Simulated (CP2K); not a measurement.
# ZnGaAsSe at PBE/SZV: moving one setting at a time

Which settings matter? One reference run, then one change at a time; some changes are unwise on purpose.

Program: CP2K 2026.2. Level of theory: PBE/SZV, atoms fixed, no spin polarisation. These are calculated values, not measurements.

## (1) Starting point

Symmetry: R3m, No. 160, trigonal system. The conventional cell has a = 4.003 Å, b = 4.003 Å, c = 19.700 Å, α = 90.00°, β = 90.00°, γ = 120.00°. Around Zn (site symmetry 3m) lie 1 As at 2.43 Å and 3 Se at 2.48 Å. Ga (site symmetry 3m) is surrounded by 3 As at 2.44 Å and 1 Se at 2.47 Å. As (site symmetry 3m) has 1 Zn at 2.43 Å and 3 Ga at 2.44 Å as nearest neighbours. Se (site symmetry 3m) is surrounded by 1 Ga at 2.47 Å and 3 Zn at 2.48 Å.

Coordinates:

```cif
data_structure
_symmetry_space_group_name_H-M 'P 1'
_symmetry_Int_Tables_number 1
_cell_length_a 6.9616
_cell_length_b 6.9616
_cell_length_c 6.9616
_cell_angle_alpha 33.419
_cell_angle_beta 33.419
_cell_angle_gamma 33.419
_cell_volume 91.13
loop_
_atom_site_label
_atom_site_type_symbol
_atom_site_fract_x
_atom_site_fract_y
_atom_site_fract_z
_atom_site_occupancy
Zn1 Zn 0.00223 0.00223 0.00223 1
Ga1 Ga 0.49831 0.49831 0.49831 1
As1 As 0.12556 0.12556 0.12556 1
Se1 Se 0.62391 0.62391 0.62391 1
```

The structure type (database structure) is imposed and need not be the compound's stable one.

## (2) The reference run

A small atomic basis brings errors of its own in gap and pressure, and the grid adds noise to the pressure.

Input file run.inp:

```
&GLOBAL
 PROJECT run
 RUN_TYPE ENERGY_FORCE
 PRINT_LEVEL LOW
&END GLOBAL
&FORCE_EVAL
 METHOD QS
 STRESS_TENSOR ANALYTICAL
 &DFT
  BASIS_SET_FILE_NAME BASIS_MOLOPT
  POTENTIAL_FILE_NAME GTH_POTENTIALS
  &QS
   EXTRAPOLATION USE_GUESS
  &END QS
  &MGRID
   CUTOFF 500
   REL_CUTOFF 50
  &END MGRID
  &XC
   &XC_FUNCTIONAL PBE
   &END XC_FUNCTIONAL
  &END XC
  &KPOINTS
   SCHEME MONKHORST-PACK 5 5 5
   SYMMETRY F
   FULL_GRID F
  &END KPOINTS
  &SCF
   ADDED_MOS 10
   EPS_SCF 1e-6
   MAX_SCF 80
   &DIAGONALIZATION
   &END DIAGONALIZATION
   &MIXING
    METHOD BROYDEN_MIXING
    ALPHA 0.3
   &END MIXING
   &SMEAR
    METHOD FERMI_DIRAC
    ELECTRONIC_TEMPERATURE [K] 232
   &END SMEAR
   &PRINT
    &ITERATION_INFO
    &END ITERATION_INFO
   &END PRINT
  &END SCF
  &PRINT
   &BAND_STRUCTURE
    FILE_NAME bands.bs
    ADDED_MOS 6
    &KPOINT_SET
     UNITS B_VECTOR
     SPECIAL_POINT 0.00000000 0.00000000 0.00000000
     NPOINTS 0
    &END KPOINT_SET
    &KPOINT_SET
     UNITS B_VECTOR
     SPECIAL_POINT -0.50000000 -0.50000000 -0.50000000
     NPOINTS 0
    &END KPOINT_SET
    &KPOINT_SET
     UNITS B_VECTOR
     SPECIAL_POINT -0.50000000 -0.18731264 -0.81268736
     NPOINTS 0
    &END KPOINT_SET
    &KPOINT_SET
     UNITS B_VECTOR
     SPECIAL_POINT -0.18731264 0.18731264 -0.50000000
     NPOINTS 0
    &END KPOINT_SET
    &KPOINT_SET
     UNITS B_VECTOR
     SPECIAL_POINT 0.00000000 0.00000000 -0.50000000
     NPOINTS 0
    &END KPOINT_SET
    &KPOINT_SET
     UNITS B_VECTOR
     SPECIAL_POINT 0.00000000 0.34365632 -0.34365632
     NPOINTS 0
    &END KPOINT_SET
    &KPOINT_SET
     UNITS B_VECTOR
     SPECIAL_POINT -0.34365632 0.00000000 -0.65634368
     NPOINTS 0
    &END KPOINT_SET
    &KPOINT_SET
     UNITS B_VECTOR
     SPECIAL_POINT -0.50000000 0.00000000 -0.50000000
     NPOINTS 0
    &END KPOINT_SET
   &END BAND_STRUCTURE
  &END PRINT
 &END DFT
 &SUBSYS
  &CELL
   A 6.96155267 0.00000000 0.00000000
   B 5.81057814 3.83410969 0.00000000
   C 5.81057814 1.74429736 3.41435556
  &END CELL
  &COORD
   SCALED
   Zn 0.00222974 0.00222974 0.00222974
   Ga 0.49830525 0.49830525 0.49830525
   As 0.12555714 0.12555714 0.12555714
   Se 0.62390887 0.62390887 0.62390887
  &END COORD
  &KIND Zn
   BASIS_SET SZV-MOLOPT-SR-GTH
   POTENTIAL GTH-PBE
  &END KIND
  &KIND Ga
   BASIS_SET SZV-MOLOPT-SR-GTH
   POTENTIAL GTH-PBE
  &END KIND
  &KIND As
   BASIS_SET SZV-MOLOPT-SR-GTH
   POTENTIAL GTH-PBE
  &END KIND
  &KIND Se
   BASIS_SET SZV-MOLOPT-SR-GTH
   POTENTIAL GTH-PBE
  &END KIND
 &END SUBSYS
 &PRINT
  &STRESS_TENSOR
  &END STRESS_TENSOR
  &FORCES
  &END FORCES
 &END PRINT
&END FORCE_EVAL
```

Run with:

```sh
cp2k.psmp -i run.inp
```

What it wrote, shortened:

```text
[...]
 CP2K| version string:                                       CP2K version 2026.2
[...]
                             - Atoms:                                          4
[...]
                             - Spherical basis functions:                     26
[...]
 Number of electrons:                                                         36
[...]
     1 NoMix/Diag. 0.30E+00    0.7     1.54955136      -150.9052238066 -1.51E+02
[...]
    13 Broy./Diag. 0.30E+00    1.0     0.00000027      -150.8846087397  4.92E-06
  *** SCF run converged in    13 steps ***
[...]
  Overlap energy of the core charge distribution:               0.00000001329942
  Self energy of the core charge distribution:               -210.41903526856544
  Core Hamiltonian energy:                                     62.68556703539137
  Hartree energy:                                              19.84377152175661
  Exchange-correlation energy:                                -22.99491204162258
  Electronic entropic energy:                                  -0.00000000000026
  Fermi energy:                                                 0.16187180425027
  Total energy:                                              -150.88460873974086
  Total energy (extrapolated to T->0):                       -150.88460873974071
[...]
 ENERGY| Total FORCE_EVAL ( QS ) energy [hartree]           -150.884605530345596
 FORCES| Atomic forces [hartree/bohr]
 FORCES|   Atom     x               y               z               |f|
 FORCES|      1  2.03705333E-03  6.13499941E-04  3.75324149E-04   2.16028625E-03
 FORCES|      2 -4.36288038E-03 -1.30977276E-03 -8.01569258E-04   4.62522899E-03
 FORCES|      3 -2.47315345E-03 -7.42206113E-04 -4.54312963E-04   2.62178530E-03
 FORCES|      4  3.17536680E-03  9.51080827E-04  5.82238084E-04   3.36548811E-03
 FORCES| Sum    -1.62361370E-03 -4.87398104E-04 -2.98319989E-04
 FORCES| Total atomic force                                       1.72124176E-03
 STRESS| Analytical stress tensor [bar]
 STRESS|                        x                   y                   z
 STRESS|      x        6.88844625233E+04   1.91704397259E+03   1.17341999301E+03
 STRESS|      y        1.91704397259E+03   6.30836424112E+04   3.49361645604E+02
 STRESS|      z        1.17341999301E+03   3.49361645604E+02   6.27277958671E+04
 STRESS| 1/3 Trace                                             6.48986336005E+04
 STRESS| Determinant                                           2.72258333256E+14
[...]
```

Wall time 15 s (2 threads of Arm Neoverse V2, shared host); peak memory 0.63 GiB.

Gap 1.15 eV; pressure 6.5 GPa.

## (3) Change: ELECTRONIC_TEMPERATURE = 50

Edit run.inp of step 2 so:

```diff
@@ -39,3 +39,3 @@
     METHOD FERMI_DIRAC
-    ELECTRONIC_TEMPERATURE [K] 232
+    ELECTRONIC_TEMPERATURE [K] 50
    &END SMEAR
```

Run with:

```sh
cp2k.psmp -i run.inp
```

What it wrote, shortened:

```text
[...]
 CP2K| version string:                                       CP2K version 2026.2
[...]
                             - Atoms:                                          4
[...]
                             - Spherical basis functions:                     26
[...]
 Number of electrons:                                                         36
[...]
     1 NoMix/Diag. 0.30E+00    0.7     1.54955136      -150.9052238066 -1.51E+02
[...]
    13 Broy./Diag. 0.30E+00    1.0     0.00000027      -150.8846087397  4.92E-06
  *** SCF run converged in    13 steps ***
[...]
  Overlap energy of the core charge distribution:               0.00000001329942
  Self energy of the core charge distribution:               -210.41903526856544
  Core Hamiltonian energy:                                     62.68556703540515
  Hartree energy:                                              19.84377152175244
  Exchange-correlation energy:                                -22.99491204162979
  Electronic entropic energy:                                  -0.00000000000000
  Fermi energy:                                                 0.17719259400436
  Total energy:                                              -150.88460873973821
  Total energy (extrapolated to T->0):                       -150.88460873973821
[...]
 ENERGY| Total FORCE_EVAL ( QS ) energy [hartree]           -150.884605530342981
 FORCES| Atomic forces [hartree/bohr]
 FORCES|   Atom     x               y               z               |f|
 FORCES|      1  2.03705333E-03  6.13499940E-04  3.75324149E-04   2.16028625E-03
 FORCES|      2 -4.36288038E-03 -1.30977276E-03 -8.01569258E-04   4.62522899E-03
 FORCES|      3 -2.47315345E-03 -7.42206113E-04 -4.54312963E-04   2.62178530E-03
 FORCES|      4  3.17536680E-03  9.51080827E-04  5.82238084E-04   3.36548811E-03
 FORCES| Sum    -1.62361370E-03 -4.87398103E-04 -2.98319988E-04
 FORCES| Total atomic force                                       1.72124176E-03
[...]
```

Run time: 15 s. Hardware: 2 threads of Arm Neoverse V2, shared host; peak memory 0.63 GiB.

Against the reference run the gap moves by 0.00 eV and the energy by 0.0 meV/atom.

## (4) Change: ALPHA = 0.05

Edit run.inp of step 3 so:

```diff
@@ -35,3 +35,3 @@
     METHOD BROYDEN_MIXING
-    ALPHA 0.3
+    ALPHA 0.05
    &END MIXING
@@ -39,3 +39,3 @@
     METHOD FERMI_DIRAC
-    ELECTRONIC_TEMPERATURE [K] 50
+    ELECTRONIC_TEMPERATURE [K] 232
    &END SMEAR
```

Run with:

```sh
cp2k.psmp -i run.inp
```

What it wrote, shortened:

```text
[...]
 CP2K| version string:                                       CP2K version 2026.2
[...]
                             - Atoms:                                          4
[...]
                             - Spherical basis functions:                     26
[...]
 Number of electrons:                                                         36
[...]
     1 NoMix/Diag. 0.50E-01    0.7     1.54955136      -150.9052238066 -1.51E+02
[...]
    32 Broy./Diag. 0.50E-01    1.0     0.00000098      -150.8846327774  2.05E-06
  *** SCF run converged in    32 steps ***
[...]
  Overlap energy of the core charge distribution:               0.00000001329942
  Self energy of the core charge distribution:               -210.41903526856544
  Core Hamiltonian energy:                                     62.68556705560439
  Hartree energy:                                              19.84375550974797
  Exchange-correlation energy:                                -22.99492008744382
  Electronic entropic energy:                                  -0.00000000000026
  Fermi energy:                                                 0.16187263061758
  Total energy:                                              -150.88463277735772
  Total energy (extrapolated to T->0):                       -150.88463277735758
[...]
 ENERGY| Total FORCE_EVAL ( QS ) energy [hartree]           -150.884605530340451
 FORCES| Atomic forces [hartree/bohr]
 FORCES|   Atom     x               y               z               |f|
 FORCES|      1  2.03714160E-03  6.13526441E-04  3.75340369E-04   2.16037982E-03
 FORCES|      2 -4.36290470E-03 -1.30978006E-03 -8.01573727E-04   4.62525477E-03
 FORCES|      3 -2.47325774E-03 -7.42237421E-04 -4.54332126E-04   2.62189586E-03
 FORCES|      4  3.17540775E-03  9.51093119E-04  5.82245608E-04   3.36553153E-03
 FORCES| Sum    -1.62361309E-03 -4.87397919E-04 -2.98319875E-04
 FORCES| Total atomic force                                       1.72124110E-03
[...]
```

Run time: 35 s. Hardware: 2 threads of Arm Neoverse V2, shared host; peak memory 0.63 GiB.

Against the reference run the gap moves by 0.00 eV and the energy by 0.0 meV/atom.

## (5) Change: EPS_SCF = 1e-9

Edit run.inp of step 4 so:

```diff
@@ -29,3 +29,3 @@
    ADDED_MOS 10
-   EPS_SCF 1e-6
+   EPS_SCF 1e-9
    MAX_SCF 80
@@ -35,3 +35,3 @@
     METHOD BROYDEN_MIXING
-    ALPHA 0.05
+    ALPHA 0.3
    &END MIXING
```

Run with:

```sh
cp2k.psmp -i run.inp
```

What it wrote, shortened:

```text
[...]
 CP2K| version string:                                       CP2K version 2026.2
[...]
                             - Atoms:                                          4
[...]
                             - Spherical basis functions:                     26
[...]
 Number of electrons:                                                         36
[...]
     1 NoMix/Diag. 0.30E+00    0.7     1.54955136      -150.9052238066 -1.51E+02
[...]
    21 Broy./Diag. 0.30E+00    1.0     5.7514E-10      -150.8846055334  2.36E-09
  *** SCF run converged in    21 steps ***
[...]
  Overlap energy of the core charge distribution:               0.00000001329942
  Self energy of the core charge distribution:               -210.41903526856544
  Core Hamiltonian energy:                                     62.68556759295247
  Hartree energy:                                              19.84377379561149
  Exchange-correlation energy:                                -22.99491166668025
  Electronic entropic energy:                                  -0.00000000000026
  Fermi energy:                                                 0.16187157831600
  Total energy:                                              -150.88460553338257
  Total energy (extrapolated to T->0):                       -150.88460553338243
[...]
 ENERGY| Total FORCE_EVAL ( QS ) energy [hartree]           -150.884605530345738
 FORCES| Atomic forces [hartree/bohr]
 FORCES|   Atom     x               y               z               |f|
 FORCES|      1  2.03700500E-03  6.13485432E-04  3.75315268E-04   2.16023501E-03
 FORCES|      2 -4.36278933E-03 -1.30974543E-03 -8.01552529E-04   4.62513246E-03
 FORCES|      3 -2.47321534E-03 -7.42224694E-04 -4.54324336E-04   2.62185092E-03
 FORCES|      4  3.17538579E-03  9.51086529E-04  5.82241574E-04   3.36550825E-03
 FORCES| Sum    -1.62361389E-03 -4.87398158E-04 -2.98320022E-04
 FORCES| Total atomic force                                       1.72124195E-03
[...]
```

Run time: 24 s. Hardware: 2 threads of Arm Neoverse V2, shared host; peak memory 0.63 GiB.

Against the reference run the gap moves by 0.00 eV and the energy by 0.0 meV/atom.

## (6) Change: KPOINTS = 4x4x4

Edit run.inp of step 5 so:

```diff
@@ -23,3 +23,3 @@
   &KPOINTS
-   SCHEME MONKHORST-PACK 5 5 5
+   SCHEME MONKHORST-PACK 4 4 4
    SYMMETRY F
@@ -29,3 +29,3 @@
    ADDED_MOS 10
-   EPS_SCF 1e-9
+   EPS_SCF 1e-6
    MAX_SCF 80
```

Run with:

```sh
cp2k.psmp -i run.inp
```

What it wrote, shortened:

```text
[...]
 CP2K| version string:                                       CP2K version 2026.2
[...]
                             - Atoms:                                          4
[...]
                             - Spherical basis functions:                     26
[...]
 Number of electrons:                                                         36
[...]
     1 NoMix/Diag. 0.30E+00    0.6     1.55169390      -150.9052238066 -1.51E+02
[...]
    13 Broy./Diag. 0.30E+00    1.0     0.00000022      -150.8823005464  4.87E-06
  *** SCF run converged in    13 steps ***
[...]
  Overlap energy of the core charge distribution:               0.00000001329942
  Self energy of the core charge distribution:               -210.41903526856544
  Core Hamiltonian energy:                                     62.69093358230855
  Hartree energy:                                              19.84185367720637
  Exchange-correlation energy:                                -22.99605255067637
  Electronic entropic energy:                                  -0.00000000000000
  Fermi energy:                                                 0.17909772981002
  Total energy:                                              -150.88230054642744
  Total energy (extrapolated to T->0):                       -150.88230054642744
[...]
 ENERGY| Total FORCE_EVAL ( QS ) energy [hartree]           -150.882297433084830
 FORCES| Atomic forces [hartree/bohr]
 FORCES|   Atom     x               y               z               |f|
 FORCES|      1  2.24401632E-03  6.75657022E-04  4.13354488E-04   2.37970241E-03
 FORCES|      2 -4.17522414E-03 -1.25344084E-03 -7.67091517E-04   4.42628963E-03
 FORCES|      3 -2.61966265E-03 -7.86192754E-04 -4.81240328E-04   2.77710707E-03
 FORCES|      4  2.92449421E-03  8.75749177E-04  5.36149788E-04   3.09952571E-03
 FORCES| Sum    -1.62637625E-03 -4.88227398E-04 -2.98827569E-04
 FORCES| Total atomic force                                       1.72417042E-03
[...]
```

It took 15 s on 2 threads of Arm Neoverse V2, shared host; peak memory 0.63 GiB.

Against the reference run the gap moves by -0.01 eV and the energy by +15.7 meV/atom.

## (7) Change: CUTOFF = 200

Edit run.inp of step 6 so:

```diff
@@ -15,3 +15,3 @@
   &MGRID
-   CUTOFF 500
+   CUTOFF 200
    REL_CUTOFF 50
@@ -23,3 +23,3 @@
   &KPOINTS
-   SCHEME MONKHORST-PACK 4 4 4
+   SCHEME MONKHORST-PACK 5 5 5
    SYMMETRY F
```

Run with:

```sh
cp2k.psmp -i run.inp
```

What it wrote, shortened:

```text
[...]
 CP2K| version string:                                       CP2K version 2026.2
[...]
                             - Atoms:                                          4
[...]
                             - Spherical basis functions:                     26
[...]
 Number of electrons:                                                         36
[...]
     1 NoMix/Diag. 0.30E+00    0.4     1.54580968      -150.9532008617 -1.51E+02
[...]
    13 Broy./Diag. 0.30E+00    0.7     0.00000023      -150.9319303270  4.84E-06
  *** SCF run converged in    13 steps ***
[...]
  Overlap energy of the core charge distribution:               0.00000001329942
  Self energy of the core charge distribution:               -210.41903526856544
  Core Hamiltonian energy:                                     62.67841998132577
  Hartree energy:                                              19.84945966969653
  Exchange-correlation energy:                                -23.04077472273297
  Electronic entropic energy:                                  -0.00000000000000
  Fermi energy:                                                 0.16803660327643
  Total energy:                                              -150.93193032697670
  Total energy (extrapolated to T->0):                       -150.93193032697670
[...]
 ENERGY| Total FORCE_EVAL ( QS ) energy [hartree]           -150.931927012453883
 FORCES| Atomic forces [hartree/bohr]
 FORCES|   Atom     x               y               z               |f|
 FORCES|      1 -1.15898422E-01 -3.47899583E-02 -2.12939440E-02   1.22866666E-01
 FORCES|      2  2.95984431E-01  8.88525139E-02  5.43837377E-02   3.13782000E-01
 FORCES|      3 -2.36287451E-03 -7.09097133E-04 -4.34047350E-04   2.50487361E-03
 FORCES|      4  2.40815505E-03  7.20772534E-04  4.41274404E-04   2.55214554E-03
 FORCES| Sum     1.80131289E-01  5.40742310E-02  3.30970207E-02
 FORCES| Total atomic force                                       1.90962605E-01
[...]
```

Wall time 10 s (2 threads of Arm Neoverse V2, shared host); peak memory 0.27 GiB.

Against the reference run the gap moves by -0.03 eV and the energy by -321.9 meV/atom. The forces reach 15.2 eV/Å, against 0.22 before, so the run is unsound even where the gap looks unmoved.

## (8) Change: MAX_SCF = 2

Edit run.inp of step 7 so:

```diff
@@ -15,3 +15,3 @@
   &MGRID
-   CUTOFF 200
+   CUTOFF 500
    REL_CUTOFF 50
@@ -30,3 +30,3 @@
    EPS_SCF 1e-6
-   MAX_SCF 80
+   MAX_SCF 2
    &DIAGONALIZATION
```

Run with:

```sh
cp2k.psmp -i run.inp
```

What it wrote:

```text
[... start of the log left out ...]
 * /| |                                                                        *
 *******************************************************************************

 ===== Routine Calling Stack =====

            4 scf_env_do_scf
            3 qs_energies
            2 qs_forces
            1 CP2K

Program received signal SIGABRT: Process abort signal.

Backtrace for this error:
#0  0x5743dd09f957 in ???
#1  0x5743fd954cac in __pthread_kill_implementation
#2  0x5743fd8fbfb7 in raise
#3  0x5743fd8e5d37 in abort
#4  0x5743dd772d83 in ???
#5  0x5743dd774297 in ???
#6  0x5743de6499ab in ???
#7  0x5743de653c7b in ???
#8  0x5743de4c555b in ???
#9  0x5743dd354d13 in ???
#10  0x5743dd14a0cf in ???
#11  0x5743dda2745f in ???
#12  0x5743dda29d0b in ???
#13  0x5743dd140db3 in ???
#14  0x5743dd13ef13 in ???
#15  0x5743fd8e6573 in __libc_start_call_main
#16  0x5743fd8e6657 in __libc_start_main_impl
#17  0x5743dd13f06f in ???
#18  0xffffffffffffffff in ???
```

Wall time 3 s (2 threads of Arm Neoverse V2, shared host); peak memory 0.58 GiB.

The run did not converge: «SCF run NOT converged».

## (9) Results

| change | ends | gap (eV) | energy (meV/atom) | pressure (GPa) | time |
| --- | --- | --- | --- | --- | --- |
| none | converged | 1.15 | 0 | 6.5 | 15 s |
| ELECTRONIC_TEMPERATURE = 50 | converged | 0.00 | 0.0 | 0.0 | 15 s |
| ALPHA = 0.05 | converged | 0.00 | 0.0 | 0.0 | 35 s |
| EPS_SCF = 1e-9 | converged | 0.00 | 0.0 | 0.0 | 24 s |
| KPOINTS = 4x4x4 | converged | -0.01 | +15.7 | +0.1 | 15 s |
| CUTOFF = 200 | converged | -0.03 | -321.9 | +1.5 | 10 s |
| MAX_SCF = 2 | not converged | – | – | – | 3 s |

The first row holds values, the others changes from it. Keys are the program's: temperature in eV (tblite) or K (CP2K), cutoffs in Ry, CUTOFP in Å. Among the numerical settings, CUTOFF = 200 moves the energy most (-321.9 meV/atom). 1 of the 6 changes gave no result. The changed runs test settings; they are no properties of the crystal.
